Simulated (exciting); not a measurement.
# CsI (Fm-3m) in exciting: reference runs

Reference runs on CsI: the cell as given.

All numbers are computed with exciting sodium; they aren't measurements. Logs are shortened: lines on timing, memory, paths and dates and some standing lists are left out, and cuts for length are marked.

**1. Starting point**

The structure is cubic, space group Fm-3m (No. 225). Conventional cell: a = 7.810 Å, b = 7.810 Å, c = 7.810 Å, α = 90.00°, β = 90.00°, γ = 90.00°. Cs (site symmetry m-3m) has 6 I at 3.91 Å as nearest neighbours. Around I (site symmetry m-3m) lie 6 Cs at 3.91 Å.

The cell comes from a database or a generator and needn't be the stable form of this composition.

**2. Single point, PBE**

File input.xml:

```xml
<input>
  <title>CsI</title>
  <structure speciespath="./" tshift="false">
    <crystal scale="1">
      <basevect>0.000000000000 7.379534060691 7.379534060691</basevect>
      <basevect>7.379534060691 0.000000000000 7.379534060691</basevect>
      <basevect>7.379534060691 7.379534060691 0.000000000000</basevect>
    </crystal>
    <species speciesfile="Cs.xml" rmt="2.3">
      <atom coord="0.000000000000 0.000000000000 0.000000000000"/>
    </species>
    <species speciesfile="I.xml" rmt="2.3">
      <atom coord="0.500000000000 0.500000000000 0.500000000000"/>
    </species>
  </structure>
  <groundstate do="fromscratch" ngridk="6 6 6" rgkmax="9" gmaxvr="14" lmaxapw="10" lmaxmat="10" lmaxvr="8" xctype="GGA_PBE" stype="Fermi Dirac" swidth="0.00183747" nempty="10" ValenceRelativity="iora*" epsengy="1e-05" epspot="1e-05" maxscl="60" tforce="true" outputlevel="normal"/>
</input>
```

Potentials or basis: all-electron LAPW+lo, shipped species files, valence relativity iora*.

Command:

```sh
$ OMP_NUM_THREADS=1 exciting_smp
```

INFO.OUT:

```text
================================================================================
EXCITING SODIUM started
[... 10 lines left out ...]

 Lattice vectors (cartesian) :
      0.0000000000      7.3795340607      7.3795340607
      7.3795340607      0.0000000000      7.3795340607
      7.3795340607      7.3795340607      0.0000000000

 Reciprocal lattice vectors (cartesian) :
     -0.4257169393      0.4257169393      0.4257169393
      0.4257169393     -0.4257169393      0.4257169393
      0.4257169393      0.4257169393     -0.4257169393

 Unit cell volume                           :     803.7422909836
 Brillouin zone volume                      :       0.3086190888

 Species :    1 (Cs)
     parameters loaded from                 :    Cs.xml
     name                                   :    caesium
     nuclear charge                         :     -55.00000000
     electronic charge                      :      55.00000000
     atomic mass                            :  242271.81440000
     muffin-tin radius                      :       2.30000000
     # of radial points in muffin-tin       :     450

     atomic positions (lattice) :
       1 :   0.00000000  0.00000000  0.00000000

 Species :    2 (I)
     parameters loaded from                 :    I.xml
     name                                   :    iodine
     nuclear charge                         :     -53.00000000
     electronic charge                      :      53.00000000
     atomic mass                            :  231332.69700000
     muffin-tin radius                      :       2.30000000
     # of radial points in muffin-tin       :     400

     atomic positions (lattice) :
       1 :   0.50000000  0.50000000  0.50000000

 Total number of atoms per unit cell        :       2

 Spin treatment                             :    spin-unpolarised

 Number of Bravais lattice symmetries       :      48
 Number of crystal symmetries               :      48

 k-point grid                               :       6    6    6
 Total number of k-points                   :      16
 k-point set is reduced with crystal symmetries

 R^MT_min * |G+k|_max (rgkmax)              :       9.00000000
 Species with R^MT_min                      :       1 (Cs)
 Maximum |G+k| for APW functions            :       3.91304348
 Maximum |G| for potential and density      :      14.00000000

 G-vector grid sizes                        :      48    48    48
 Total number of G-vectors                  :   37309

 Maximum angular momentum used for
     APW functions                          :      10
     computing H and O matrix elements      :      10
     potential and density                  :       8
     inner part of muffin-tin               :       2

 Total nuclear charge                       :    -108.00000000
 Total electronic charge                    :     108.00000000
 Total core charge                          :      72.00000000
 Total valence charge                       :      36.00000000

 Number of empty states                     :      10
 Total number of valence states             :      29

 Maximum Hamiltonian size                   :     898
 Maximum number of plane-waves              :     869
 Total number of local-orbitals             :      29

 Exchange-correlation type                  :      20
[... 23 lines left out ...]
+ SCF iteration number :    1                                                  +
++++++++++++++++++++++++++++++++++++++++++++++++++++++++++++++++++++++++++++++++
 Total energy                               :    -14912.95336551
 _______________________________________________________________
 Fermi energy                               :         0.06981637
 Kinetic energy                             :     15838.56957631
 Coulomb energy                             :    -30377.02654638
 Exchange energy                            :      -368.66571200
 Correlation energy                         :        -5.83068345
[... 442 lines left out ...]
 RMS change in effective potential (target) :  0.178611E-08  ( 0.100000E-04)
 Absolute change in total energy   (target) :  0.650708E-05  ( 0.100000E-04)
 Charge distance                   (target) :  0.223648E-08  ( 0.100000E-04)
 Abs. change in max-nonIBS-force   (target) :   0.00000      ( 0.500000E-04)

++++++++++++++++++++++++++++++++++++++++++++++++++++++++++++++++++++++++++++++++
| Convergency criteria checked for the last 2 iterations                       +
| Convergence targets achieved. Performing final SCF iteration                 +
++++++++++++++++++++++++++++++++++++++++++++++++++++++++++++++++++++++++++++++++
 Total energy                               :    -14909.46782812
 _______________________________________________________________
 Fermi energy                               :         0.09173379
 Kinetic energy                             :     15840.81779592
 Coulomb energy                             :    -30375.84803387
 Exchange energy                            :      -368.60803644
 Correlation energy                         :        -5.82955372

 DOS at Fermi energy (states/Ha/cell)       :         0.00000000

 Electron charges :
     core                                   :        72.00000000
     core leakage                           :         0.00152195
     valence                                :        36.00000000
     interstitial                           :         6.32428699
     charge in muffin-tin spheres :
                  atom     1    Cs          :        51.70373759
                  atom     2     I          :        49.97197542
     total charge in muffin-tins            :       101.67571301
     total charge                           :       108.00000000

 Estimated fundamental gap                  :         0.14390982
        valence-band maximum at    1      0.0000  0.0000  0.0000
     conduction-band minimum at    1      0.0000  0.0000  0.0000

++++++++++++++++++++++++++++++++++++++++++++++++++++++++++++++++++++++++++++++++
+ Self-consistent loop stopped                                                 +
++++++++++++++++++++++++++++++++++++++++++++++++++++++++++++++++++++++++++++++++
 STATE.OUT is written

--------------------------------------------------------------------------------
- Writing atomic positions and forces                                          -
--------------------------------------------------------------------------------

 Atomic positions (lattice) :
 atom     1  Cs  :     0.00000000    0.00000000    0.00000000
 atom     2   I  :     0.50000000    0.50000000    0.50000000

 Total atomic forces including IBS (cartesian) :
 atom     1  Cs  :    -0.00000000    0.00000000   -0.00000000
 atom     2   I  :     0.00000000   -0.00000000    0.00000000

 Atomic force components including IBS (cartesian) :
 atom     1  Cs  :     0.00000000    0.00000000    0.00000000   HF force
                 :     0.00000000    0.00000000    0.00000000   core correction
                 :     0.00000000   -0.00000000   -0.00000000   IBS correction
 atom     2   I  :    -0.00000000   -0.00000000   -0.00000000   HF force
                 :    -0.00000000   -0.00000000   -0.00000000   core correction
                 :    -0.00000000    0.00000000    0.00000000   IBS correction

********************************************************************************
[... 7 lines left out ...]
| EXCITING SODIUM stopped                                                      =
================================================================================
```

It took 4 min on 1 thread of Arm Neoverse V2, shared host; peak memory 0.21 GiB.

Results:

| Item | Value |
| --- | --- |
| Free energy | -405707.2878 eV |
| Band gap on the k mesh | 3.92 eV, direct |
| All electrons inside the program's atomic spheres | Cs 51.70; I 49.97 (radii Cs 2.3, I 2.3 bohr) |

Caveat: spin-orbit coupling is left out, which moves the levels of the heavy elements.
